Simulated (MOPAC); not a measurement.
## ScF$_{3}$: one setting at a time in MOPAC

Simulated with MOPAC 23.2.5. This is a test of settings. The cell began as a measured structure and was relaxed with r2SCAN in plane waves (unnamed code). All runs are without spin polarisation.

The symmetry is Pm-3m (No. 221, cubic); a = 4.030 Å in the conventional setting, 16.36 Å³ an atom. Sc has 6 F at 2.01 Å; F has 2 Sc at 2.01 Å.

The base run uses PM7 on a cluster of 108 atoms.

```
PM7 1SCF GRADIENTS AUX(PRECISION=6) THREADS=1
crystal as a cluster of 3x3x3 conventional cells

Sc 5.698720 1 3.290157 1 -9.306950 1
F 7.123400 1 0.822539 1 -5.816844 1
F 7.123400 1 5.757776 1 -5.816844 1
F 2.849360 1 3.290157 1 -5.816844 1
Sc 5.698720 1 0.000000 1 -6.980212 1
F 7.123400 1 -2.467618 1 -3.490106 1
F 7.123400 1 2.467618 1 -3.490106 1
F 2.849360 1 0.000000 1 -3.490106 1
Sc 5.698720 1 -3.290157 1 -4.653475 1
F 7.123400 1 4.112697 1 -8.143581 1
F 7.123400 1 -0.822539 1 -1.163369 1
F 2.849360 1 6.580315 1 -8.143581 1
Sc 2.849360 1 4.935236 1 -6.980212 1
F 4.274040 1 2.467618 1 -3.490106 1
F 4.274040 1 7.402854 1 -3.490106 1
F 0.000000 1 4.935236 1 -3.490106 1
Sc 2.849360 1 1.645079 1 -4.653475 1
F 4.274040 1 -0.822539 1 -1.163369 1
F 4.274040 1 4.112697 1 -1.163369 1
F 0.000000 1 1.645079 1 -1.163369 1
Sc 2.849360 1 -1.645079 1 -2.326737 1
F 4.274040 1 5.757776 1 -5.816844 1
F 4.274040 1 0.822539 1 1.163369 1
[... 71 lines left out ...]
F 1.424680 1 -0.822539 1 -1.163369 1
F 14.246800 1 6.580315 1 -8.143581 1
Sc 14.246800 1 4.935236 1 -6.980212 1
F 7.123400 1 7.402854 1 3.490106 1
F 7.123400 1 2.467618 1 -10.470319 1
F 11.397440 1 4.935236 1 -3.490106 1
Sc 14.246800 1 1.645079 1 -4.653475 1
F 7.123400 1 13.983169 1 -1.163369 1
F 7.123400 1 -0.822539 1 -8.143581 1
F 11.397440 1 1.645079 1 -1.163369 1
Sc 5.698720 1 3.290157 1 4.653475 1
F 7.123400 1 10.693012 1 1.163369 1
F 7.123400 1 5.757776 1 -12.797056 1
F 11.397440 1 8.225394 1 -5.816844 1
Tv 8.548080 1 -4.935236 1 -6.980212 1
Tv 0.000000 1 9.870472 1 -6.980212 1
Tv 8.548080 1 4.935236 1 6.980212 1
```

Command: `mopac run.mop`. It took 5.9 s on 1 thread of Arm Neoverse V2, on a shared host, peak memory 0.071 GiB.

It converged with a gap of 13.42 eV. MOPAC's gap is a Hartree-Fock orbital gap, usually far wider than a measured one, and its energy is the heat of formation.

Each further run moved one setting: method (Hamiltonian); CUTOFP (reach of the lattice sums in Å); SCFCRT (SCF criterion); cluster (size of the cluster in conventional cells). Changes are from the base run, which isn't itself converged in every setting; energies of another Hamiltonian, functional, basis or charge aren't compared.

| setting | how it ended | gap change (eV) | energy change (meV/atom) | time (s) |
| --- | --- | --- | --- | --- |
| method = PM6-D3H4 | converged | -5.88 | – | 15 |
| method = MNDOD | refused | – | – | 0.05 |
| CUTOFP = 40 | converged | -0.06 | 14.3 | 8.2 |
| method = PM3 | refused | – | – | 0.05 |
| SCFCRT = 1e-2 (poor on purpose) | converged | 0.00 | 0.0 | 5.8 |
| cluster = 1x1x1 (poor on purpose) | refused | – | – | 0.04 |

With method = MNDOD nothing was computed: the Hamiltonian has no parameters for an element here. With method = PM3 nothing was computed: the Hamiltonian has no parameters for an element here. SCFCRT = 1e-2 changes nothing that matters here. With cluster = 1x1x1 nothing was computed: the program refuses so small a cluster.

The end of the log, shortened, for method = MNDOD:

```
    NO.       ATOM           X           Y           Z
  F: (MNDO): M.J.S. DEWAR, H.S. RZEPA, J. AM. CHEM. SOC., 100, 777, (1978)
 DATA ARE NOT AVAILABLE FOR ELEMENT NO. 21
          SOME ELEMENTS HAVE BEEN SPECIFIED FOR WHICH
          NO PARAMETERS ARE AVAILABLE.  CALCULATION STOPPED.
          Parameters for some elements are missing
           Empirical Formula: Sc27 F81  =   108 atoms
 *     Error and normal termination messages reported in this calculation     *
 * Parameters for some elements are missing                                   *
 * JOB ENDED NORMALLY                                                         *
 TOTAL JOB TIME:             0.00 SECONDS
 == MOPAC DONE ==
```
